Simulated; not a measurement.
Crystal: TeRh.

```xyz
4
Lattice="3.9900 0.0000 0.0000 -1.9950 3.4554 0.0000 0.0000 0.0000 5.6600" Properties=species:S:1:pos:R:3 pbc="T T T"
Te    1.9950    1.1518    4.2450
Te    0.0000    2.3036    1.4150
Rh    0.0000    0.0000    2.8300
Rh    0.0000    0.0000    0.0000
```

| Item | Value |
| --- | --- |
| Program | unnamed code |
| Task | single point |
| Functional | PBE |
| Potentials or basis | built-in PAW |
| Cutoff | 420 eV (not typed: the program's choice for these potentials) |
| k mesh | 8 × 8 × 5 |
| Occupations | fermi-dirac, width 0.05 eV |
| Spin | no spin polarisation |

On this cell: pressure 5.8 GPa; largest force under 0.003 eV/Å; band gap on the k mesh none (metal or under the smearing width).

The same run follows on a disturbed copy (atoms moved at random, drawn with an rms of 0.05 Å):

```xyz
4
Lattice="3.9900 0.0000 0.0000 -1.9950 3.4554 0.0000 0.0000 0.0000 5.6600" Properties=species:S:1:pos:R:3 pbc="T T T"
Te    2.0229    1.1479    4.2394
Te   -0.0010    2.2737    1.4381
Rh    0.0068    0.0008    2.8023
Rh    0.0011   -0.0527   -0.0126
```

Task: What does the disturbed cell give?

Result: The energy (extrapolated to zero smearing) moves by +3.5 meV/atom; pressure 6.0 GPa; largest force 0.312 eV/Å; band gap on the k mesh none (metal or under the smearing width).

Forces in eV/Å, atoms in the order of the input:
```
Te  -0.188 -0.195  0.021
Te   0.089  0.111 -0.277
Rh   0.042 -0.050  0.250
Rh   0.057  0.134  0.006
```

Stress tensor (GPa, compression positive):
```
 5.95 -0.42 -0.03
-0.42  6.96  0.03
-0.03  0.03  5.02
```

Cost: of two timed runs behind this (PBE single point; inputs of 4 atoms), the shorter took 3.2 s of wall time and the longer 19 s, on 2 threads of Intel Xeon at 2.7 GHz. Launch command: `dft run input.yaml --threads 2 --pin off --max-ram 5120MiB --backend cpu --events-out ev --progress --plain --runs-dir out`. The hosts were shared, and the program was a development build.
